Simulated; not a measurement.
Does relaxation matter for the field gradients of Sn2S3?

Start: a structure deposited in the COD.

```yaml
crystal:
  lattice:
    - [8.87800, 0.00000, 0.00000]
    - [0.00000, 3.75100, 0.00000]
    - [0.00000, 0.00000, 14.02000]
  atoms:
    - { symbol: Sn, position: [0.16494, 0.25000, 0.05195] }
    - { symbol: Sn, position: [0.33506, 0.75000, 0.55195] }
    - { symbol: Sn, position: [0.66494, 0.25000, 0.44805] }
    - { symbol: Sn, position: [0.83506, 0.75000, 0.94805] }
    - { symbol: Sn, position: [0.48509, 0.75000, 0.16936] }
    - { symbol: Sn, position: [0.01491, 0.25000, 0.66936] }
    - { symbol: Sn, position: [0.98509, 0.75000, 0.33064] }
    - { symbol: Sn, position: [0.51491, 0.25000, 0.83064] }
    - { symbol: S, position: [0.98047, 0.75000, 0.10640] }
    - { symbol: S, position: [0.51953, 0.25000, 0.60640] }
    - { symbol: S, position: [0.48047, 0.75000, 0.39360] }
    - { symbol: S, position: [0.01953, 0.25000, 0.89360] }
    - { symbol: S, position: [0.33879, 0.75000, 0.99524] }
    - { symbol: S, position: [0.16121, 0.25000, 0.49524] }
    - { symbol: S, position: [0.83879, 0.75000, 0.50476] }
    - { symbol: S, position: [0.66121, 0.25000, 0.00476] }
    - { symbol: S, position: [0.28631, 0.25000, 0.21246] }
    - { symbol: S, position: [0.21369, 0.75000, 0.71246] }
    - { symbol: S, position: [0.78631, 0.25000, 0.28754] }
    - { symbol: S, position: [0.71369, 0.75000, 0.78754] }
```

Atoms are numbered from 1 in the order listed; like atoms form one site, named after its first atom.

Computed with an electronic-structure code: DFT, PBE, plane waves and PAW (field gradients read without the response of the frozen cores, which leaves them typically 4 to 6 % off), scalar-relativistic, 420 eV cutoff, Γ-centred 4×8×3 k-points, Fermi–Dirac smearing 0.05 eV.

The largest force at the start is 0.29 eV/Å. Relaxing the ions at fixed cell moves them by 0.040 Å at most (atom 7, Sn) and 0.031 Å rms. End positions:

```
CELL_PARAMETERS angstrom
8.87800 0.00000 0.00000
0.00000 3.75100 0.00000
0.00000 0.00000 14.02000
ATOMIC_POSITIONS crystal
Sn 0.16620 0.25000 0.05212
Sn 0.33380 0.75000 0.55212
Sn 0.66620 0.25000 0.44788
Sn 0.83380 0.75000 0.94788
Sn 0.48963 0.75000 0.16945
Sn 0.01037 0.25000 0.66945
Sn 0.98963 0.75000 0.33055
Sn 0.51037 0.25000 0.83055
S 0.98086 0.75000 0.10812
S 0.51914 0.25000 0.60812
S 0.48086 0.75000 0.39188
S 0.01914 0.25000 0.89188
S 0.34230 0.75000 0.99399
S 0.15770 0.25000 0.49399
S 0.84230 0.75000 0.50601
S 0.65770 0.25000 0.00601
S 0.28895 0.25000 0.21415
S 0.21105 0.75000 0.71415
S 0.78895 0.25000 0.28585
S 0.71105 0.75000 0.78585
```

```csv
site,atom,moved (Å),first shell before,first shell after,V_zz before (10²¹ V/m²),η before
Sn1,1,0.011,6 S at 2.50–2.60 Å,6 S at 2.52–2.62 Å,-3.50,0.63
Sn5,5,0.040,3 S at 2.65–2.77 Å; also 1 S at 3.14 Å,3 S at 2.66–2.79 Å; also 3 S at 3.12–3.32 Å,-11.96,0.73
S9,9,0.024,3 Sn at 2.57–2.60 Å; also 1 Sn at 3.14 Å,4 Sn at 2.60–3.12 Å,-4.27,0.34
S13,13,0.036,3 Sn at 2.56–2.77 Å,3 Sn at 2.57–2.79 Å; also 2 Sn at 3.32 Å,5.39,0.97
S17,17,0.033,3 Sn at 2.50–2.65 Å,3 Sn at 2.52–2.66 Å,5.24,0.23
```

Question: What are V_zz and η after the relaxation?

Answer: 

```csv
site,atom,V_zz after,η after,change of V_zz
Sn1,1,-2.71,0.70,+0.79
Sn5,5,-11.38,0.76,+0.58
S9,9,-3.74,0.32,+0.53
S13,13,-5.50,0.91,–
S17,17,5.22,0.07,-0.02
```

The largest change of V_zz along a kept axis is on Sn1, from -3.50 to -2.71. In per cent, |V_zz| changes by -23 to -5 on Sn, -12 to 0 on S (all sites that start above 0.5, bar those whose gradient vanishes or changes sign or whose main axis turns by over 40°). Where |V_zz| stays above 0.1 and the axes keep their order, η moves most on S17, from 0.23 to 0.07. On S13 the largest principal value lies along another axis in the second run, so the two V_zz can't be compared directly.

Without spin–orbit coupling (the program notes it for Sn) the gradients can shift by some per cent, and by up to a factor of two, as the program warns.

Of two timed runs behind this (inputs of 20 atoms), the shorter took 2.2 min of wall time and the longer 8.1 min, on one thread of Intel Xeon Platinum 8259CL (Skylake/Cascade Lake). Launch command: `dft run input.yaml --threads 1 --pin off --max-ram 3072MiB --backend cpu --events-out ev --progress --plain --runs-dir out`. The hosts were shared with other jobs. The program was a development build.
